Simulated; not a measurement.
Runs of the program on RbCl. Symmetry: Fm-3m, No. 225, cubic system. Conventional cell: a = 6.548 Å, b = 6.548 Å, c = 6.548 Å, α = 90.00°, β = 90.00°, γ = 90.00°. Around Rb (site symmetry m-3m) lie 6 Cl at 3.27 Å. Cl (site symmetry m-3m) has 6 Rb at 3.27 Å as nearest neighbours.

```csv
task,level,potentials or basis,spin,k mesh,cutoff (eV),smearing,gap on the mesh (eV),pressure (GPa),V0 of scaled cells (Å³/atom),B0 (GPa)
equation of state,r2SCAN,"all-electron LAPW, scalar-relativistic",off,7 × 7 × 7,-,fermi-dirac 0.05 eV,-,-,36.17,17
atomic charges,PBEsol+D4,"all-electron LAPW, relativistic spinors","SOC, no magnetisation",5 × 5 × 5,130,gaussian 0.01 eV,4.85,(a),-,-
single point,PBEsol,"all-electron LAPW, scalar-relativistic",off,7 × 7 × 7,130,gaussian 0.1 eV,4.89,0.0,-,-
equation of state,PBEsol+D3(BJ),"all-electron LAPW, scalar-relativistic",off,7 × 7 × 7,-,fermi-dirac 0.05 eV,-,-,33.14,20
equation of state,PBEsol,"all-electron LAPW, scalar-relativistic",off,7 × 7 × 7,-,fermi-dirac 0.05 eV,-,-,(d),(b)
single point,RPBE,"all-electron LAPW, scalar-relativistic",off,7 × 7 × 7,130,gaussian 0.1 eV,(c),2.6,-,-
```

Alike in all rows: cell as given; basis error allowed 0.001 eV/atom.

Q: Fill in the values left out.

A: (a) -0.4; (b) 16; (c) 5.40; (d) 35.02.

Caveats: an odd mesh through Γ misses points on the zone boundary, where band edges often lie (some runs).

A k mesh can miss the band edges, and rows without SOC leave out spin-orbit coupling on Rb.

Runs at the PBE level aren't shown here.

Timing: 6 timed runs behind this (inputs of 2 atoms) took 2.8 to 39 s of wall time each (median 16 s), on one thread of Arm Neoverse V1 or Arm Neoverse V2. Of these: PBEsol single point, 2.8 s; RPBE single point, 2.9 s; PBEsol+D3(BJ) equation of state, 20 s; PBEsol equation of state, 28 s; r2SCAN equation of state, 39 s. This isn't a like-for-like benchmark. The hosts were shared, so the times are rough. The program was a development build.
